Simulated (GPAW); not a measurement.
Input of a GPAW 26.7.0 run:

run.py

```python
from ase.dft.bandgap import bandgap
from ase.io import read, write
from ase.units import Bohr, GPa
from gpaw import GPAW, PW, setup_paths
from gpaw.elf import elf_from_dft_calculation

setup_paths.insert(0, '.')

atoms = read('TaSe2.xyz')

calc = GPAW(mode=PW(600),
            xc='PBEsol',
            kpts={'size': (9, 9, 4), 'gamma': True},
            occupations={'name': 'methfessel-paxton', 'order': 0, 'width': 0.05},
            nbands=25,
            convergence={'density': 1e-05, 'energy': 1e-05},
            maxiter=150,
            txt='gpaw.txt')
atoms.calc = calc
energy = atoms.get_potential_energy()
forces = atoms.get_forces()
stress = atoms.get_stress()
calc.write('gs.gpw')
write('result.traj', atoms)
print(f'Energy: {energy:.6f} eV')
print('Forces (eV/A):')
print(forces.round(4))
print('Stress (GPa):', (stress / GPa).round(3))
print('Fermi level:', round(calc.get_fermi_level(), 4), 'eV')
print(f'Gap: {bandgap(calc)[0]:.4f} eV, direct: {bandgap(calc, direct=True)[0]:.4f} eV')

# fields on the real-space grid
write('density.cube', atoms, data=calc.get_pseudo_density() * Bohr**3)
write('potential.cube', atoms, data=calc.get_electrostatic_potential())
write('elf.cube', atoms, data=elf_from_dft_calculation(calc).data)
```

The input TaSe2.xyz:

```xyz
3
Lattice="3.5098476785 0.0000000000 0.0000000000 -1.7549238393 3.0396172530 0.0000000000 0.0000000000 0.0000000000 6.5995988500" Properties=species:S:1:pos:R:3 pbc="T T T"
Ta     0.0000000000      0.0000000000      0.0000000000
Se    -0.0000000002      2.0264115021      1.6275090555
Se     1.7549238394      1.0132057509      4.9720897945
```

Potentials or basis: PAW data sets generated in the run's folder for this functional, pw.

Command:

```console
$ gpaw-setup -f PBEsol Se Ta
$ OMP_NUM_THREADS=1 python run.py
```

**Question.** Estimate the pressure.

**Answer.** -2.5 GPa.

**Question.** Estimate the largest force.

**Answer.** 0.056 eV/Å.

**Question.** Estimate the band gap on the k mesh.

**Answer.** None (metal or under the smearing width).

Stress tensor (GPa, compression positive):
```
-3.38  0.00  0.00
 0.00 -3.38  0.00
 0.00  0.00 -0.71
```

Caveat: this functional lacks dispersion, which binds the layers, so the pressure and a relaxed spacing across them are unreliable. The run has no spin-orbit coupling, so splittings on Ta are missing.

Cost: the PBEsol single point behind this (3 atoms in its input) needed 35 s of wall time on one thread of Arm Neoverse V2. The host was shared with other jobs, which can slow a run.
